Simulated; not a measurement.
Input and command of a calculation (plane waves; scalar-relativistic PAW potentials unless the input names others):

```yaml
crystal:
  lattice:
    - [2.5294883801, 0.0, 0.0]
    - [-1.26474419, 2.1906011957, 0.0]
    - [0.0, 0.0, 5.7080949461]
  atoms:
    - { symbol: Pt, position: [0.6666666667, 0.3333333333, 0.75] }
    - { symbol: Pt, position: [0.3333333333, 0.6666666667, 0.25] }
basis:
  ecutwfc: 420
  ecutrho_ratio: 1
kpoints:
  mp_grid: { grid: [24, 24, 12] }
hamiltonian:
  xc: pbesol
scf:
  occupations: { method: gaussian, width: 0.15 }
  max_iter: 50
output:
  forces: true
  eigenvalues: true
  stress: true
```

```bash
dft run input.yaml --threads 1 --pin off --max-ram 2560MiB --backend cpu --events-out ev --progress --plain --runs-dir out
```

Abridged log:
```
Pseudopotentials: kind: paw
Pseudopotential: Pt, paw, valence charge 18, recommended cutoff 420 eV (normal)
Functional definition: PBEsol
Crystal: 2 atoms, lattice volume = 31.629 Å³
Basis set: ecut = 420 eV, 625 PW (Γ), exchange–correlation on 32×32×60 points (8 copies of the dense FFT grid, shifted against one another)
Bands: 22, of which v1, the nominal top of the filled ones, is band 18 counted from 1 (17 counted from 0)
Symmetry: 24 space group operations
Space group: P63/mmc (ITA 194), of the structure as read, at distance tolerance 3.2e-5 Å
k-points: 427 of 6912
Initial density: superposition of atomic densities (neutral atoms: chi_scale 0, normalization atom), corrected by the library's trained network
Initial wavefunctions: pseudopotential atomic-orbital guess
Functional: x = pbesol(κ = 0.804, μ = 0.12345679), c = pbesol(β = 0.046)
SCF iter   1: F=—  HF=-24766.610399 eV  |F-HF|=—  |Δ(HF+E_count)|=         —  Δρ=7.45e-3  dr2=7.80e-3  ethr=1.77e-3  ⟨swp⟩=5.2  Hψ=38038  notcnv=0
SCF iter   2: F=—  HF=-24766.610927 eV  |F-HF|=—  |Δ(HF+E_count)|=   5.29e-4  Δρ=4.31e-3  dr2=3.46e-3  ethr=2.17e-5  ⟨swp⟩=1.8  Hψ=14528  notcnv=0
SCF iter   3: F=—  HF=-24766.610069 eV  |F-HF|=—  |Δ(HF+E_count)|=   8.58e-4  Δρ=5.29e-4  dr2=4.44e-5  ethr=9.61e-6  ⟨swp⟩=2.0  Hψ=13380  notcnv=0
SCF iter   4: F=—  HF=-24766.609998 eV  |F-HF|=—  |Δ(HF+E_count)|=   7.04e-5  Δρ=1.38e-4  dr2=4.74e-6  ethr=1.23e-7  ⟨swp⟩=2.1  Hψ=15978  notcnv=0
SCF iter   5: F=—  HF=-24766.609997 eV  |F-HF|=—  |Δ(HF+E_count)|=   1.35e-6  Δρ=2.82e-5  dr2=1.35e-7  ethr=1.32e-8  ⟨swp⟩=2.0  Hψ=13634  notcnv=0
SCF iter   6: F=-24766.609997 eV  HF=-24766.609997 eV  |F-HF|=1.21e-9  |Δ(HF+E_count)|=   2.15e-8  Δρ=5.00e-6  dr2=4.84e-9  ethr=2.78e-10  ⟨swp⟩=4.5  Hψ=32887  notcnv=0
SCF 1 converged in 6 iterations: F = -24766.609997 eV  dr2 = 4.84e-9
SCF converged after 6 iterations
Free energy (F): -24766.609997 eV
Harris-Foulkes:  -24766.609997 eV  (|F-HF|=1.21e-9)
Internal energy: -24766.574901 eV  (E = F + TS)
E sigma→0 (E₀):  -24766.592449 eV
Entropy (-TS):   -0.035096 eV (-17.548 meV/atom)
Fermi energy:    21.617339 eV
--- Forces (eV/Å), atoms counted from 1 ---
  atom   1  Pt     0.00000000     0.00000000     0.00000000
  atom   2  Pt     0.00000000     0.00000000     0.00000000
--- Stress (GPa, compression-positive) ---
       47.229703       0.000000       0.000000
        0.000000      47.229703       0.000000
        0.000000       0.000000     -17.406436
  P = ⅓ Tr σ = 25.6843 GPa (256.843 kbar)
```

**Question.** Find the fault.

**Answer.** The fault is a density cutoff too low for products of the waves, which reach up to 4 times the waves' cutoff (basis.ecutrho_ratio: not typed → 1, the first being the value of the sound run). Setting it back cures it. The log, from which this was withheld above, says: «Warning: basis.ecutrho_ratio = 1 (ecutrho = 420 eV) is below the records' recommended 1680 eV» «settings of this run that can trade accuracy for cost: basis.ecutrho_ratio < 4. Do not mix this run's numbers with those of runs without the same settings; the input reference describes each key» The run converged all the same, with an energy at zero smearing 78.87 meV/atom below the reference's, pressure 25.68 GPa, largest force 0.000 eV/Å, no gap on the mesh, so convergence alone doesn't show that an input is right. A reference run from the same start on usual settings converged with pressure 21.81 GPa, largest force 0.000 eV/Å, no gap on the mesh.

It took 29 s on 1 thread of Intel(R) Xeon(R) Processor @ 2.50GHz (Skylake/Cascade Lake), with other jobs on the host, peak memory 0.55 GiB.